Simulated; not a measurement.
Here is a calculation.

input.yaml

```yaml
crystal:
  lattice:
    - [1.62334928, 0.9372411438, 6.3376253933]
    - [-1.62334928, 0.9372411438, 6.3376253933]
    - [0.0, -1.8744822876, 6.3376253933]
  atoms:
    - { symbol: Ag, position: [0.844, 0.8439999999, 0.844] }
    - { symbol: S, position: [0.7287, 0.7286999999, 0.7287] }
    - { symbol: Cr, position: [0.0, 0.0, 0.0], spin: 3.0 }
    - { symbol: S, position: [0.2659, 0.2659, 0.2659] }
hamiltonian:
  xc: lda
  pseudopotentials: { kind: paw }
  hubbard:
    sites:
      - { species: Ag, l: d, u_eff: 5.3 }
      - { species: Cr, l: d, u_eff: 4.0 }
magnetization:
  spin_polarized: true
kpoints:
  mp_grid: { grid: [9, 9, 9] }
scf:
  occupations: { method: tetrahedron }
  n_extra_bands: 10
output:
  forces: true
  stress: true
  dos: { projected: false, de: 0.05, nscf_kmesh: { grid: [14, 14, 14] } }
  write_density: true
  write_potential: true
  elf: true
  volumetric_format: npy
```

Potentials or basis: built-in PAW.

Run with:

```console
$ dft run input.yaml --threads 2 --pin off --max-ram 5632MiB --backend cpu --events-out ev --progress --plain --runs-dir out
```

Task: Predict the site moments.

Result: Ag +0.01; S -0.06, -0.02; Cr +2.59 μB.

Task: Predict the pressure.

Result: 30.1 GPa.

Task: Predict the band gap on the k mesh.

Result: 0.66 eV, indirect (least direct gap 1.29 eV).

Task: Predict the largest force.

Result: 1.054 eV/Å.

States per cell in windows of 0.5 eV (zero at the valence-band top; states under -8 eV left out):
| from (eV) | up | down |
| --- | --- | --- |
| -8.0 | 0.95 | 1.04 |
| -7.5 | 1.63 | 1.74 |
| -7.0 | 1.37 | 1.03 |
| -6.5 | 0.87 | 0.75 |
| -6.0 | 0.80 | 0.62 |
| -5.5 | 0.49 | 0.35 |
| -5.0 | 0.83 | 0.71 |
| -4.5 | 0.87 | 0.38 |
| -4.0 | 0.67 | 0.56 |
| -3.5 | 0.53 | 0.84 |
| -3.0 | 0.99 | 0.73 |
| -2.5 | 0.84 | 0.64 |
| -2.0 | 0.81 | 0.62 |
| -1.5 | 0.65 | 0.31 |
| -1.0 | 0.50 | 0.15 |
| -0.5 | 0.22 | 0.04 |
| 0.0 | 0.00 | 0.00 |
| 0.5 | 0.06 | 0.04 |
| 1.0 | 0.31 | 0.23 |
| 1.5 | 0.46 | 0.54 |
| 2.0 | 0.77 | 0.41 |
| 2.5 | 0.40 | 0.83 |
| 3.0 | 0.09 | 1.10 |
| 3.5 | 0.21 | 1.03 |
| 4.0 | 0.36 | 0.85 |
| 4.5 | 0.42 | 0.40 |
| 5.0 | 0.22 | 0.55 |
| 5.5 | 0.23 | 0.32 |
| 6.0 | 0.24 | 0.26 |
| 6.5 | 0.52 | 0.25 |
| 7.0 | 0.56 | 0.47 |
| 7.5 | 0.44 | 0.59 |

Caveat: the magnetic or orbital state may not be the lowest; odd divisions of the mesh miss points on the zone boundary, where band edges often lie, so the gap on the mesh can be too wide; a cell with one magnetic atom can't hold antiferromagnetic order, which such compounds often take; the PAW data sets come from PBE, with cores solved anew for the run's functional, which leaves a small shift of forces and pressure; forces of over 1 eV/Å show positions far from the minimum, so gaps and moduli don't describe the material at rest; with tetrahedron occupations forces and stress needn't match the slope of the energy. A k mesh can miss the band edges.

Run time: a run of the calculation behind this (4 atoms in its input) took 96 s (wall time) on 2 threads of Intel Xeon Platinum 8259CL (Skylake/Cascade Lake), with a peak memory of 0.97 GiB. The host was shared, so the time is rough. The program was a development build.
